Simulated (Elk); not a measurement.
**HgSe: equation of state with LDA**

**The experiment to reproduce.**

From “The pseudo-binary mercury chalcogenide alloy HgSe0.7S0.3 at high pressure: a mechanism of the zinc blende/cinnabar reconstructive phase transition”, 2002, arxiv:cond-mat/0209548, for a bulk crystal of HgSe: bulk modulus 51.6 ± 0.2 GPa.

Crystal: HgSe.

```xyz
2
Lattice="0.0000 3.0390 3.0390 3.0390 0.0000 3.0390 3.0390 3.0390 0.0000" Properties=species:S:1:pos:R:3 pbc="T T T"
Hg    0.0000    0.0000    0.0000
Se    4.5585    4.5585    4.5585
```

* Program: Elk 11.2.3 (patched build)
* Task: equation of state
* Functional: LDA
* Potentials or basis: APW+lo converged
* rgkmax: 10
* k mesh: 8 × 8 × 8
* Occupations: fermi-dirac, width 0.05 eV
* Spin: no spin polarisation

| Property | Result |
| --- | --- |
| Equilibrium volume | 27.89 Å³/atom |
| Bulk modulus | 58 GPa |
| Pressure derivative of the bulk modulus | 4.9 |

Energy against volume, from the lowest point:
```
volume (Å³/atom)  energy (meV/atom)
          26.383              16.20
          26.944               6.01
          27.505               0.78
          28.067               0.00
          28.628               3.16
          29.189               9.78
          29.751              19.51
```

All runs of the series together: 22 min on 2 threads of Arm Neoverse V1, with other jobs on the host.

Measured bulk modulus of HgSe: 51.6 GPa (quoted in “The pseudo-binary mercury chalcogenide alloy HgSe0.7S0.3 at high pressure: a mechanism of the zinc blende/cinnabar reconstructive phase transition”, 2002, arxiv:cond-mat/0209548). This calculation gives 58 GPa (+12.0 %). The fit is for a static lattice scaled at fixed shape and fixed fractional positions.

The run has no spin-orbit coupling, so splittings on Hg are missing. LDA usually gives volumes a few per cent too small.
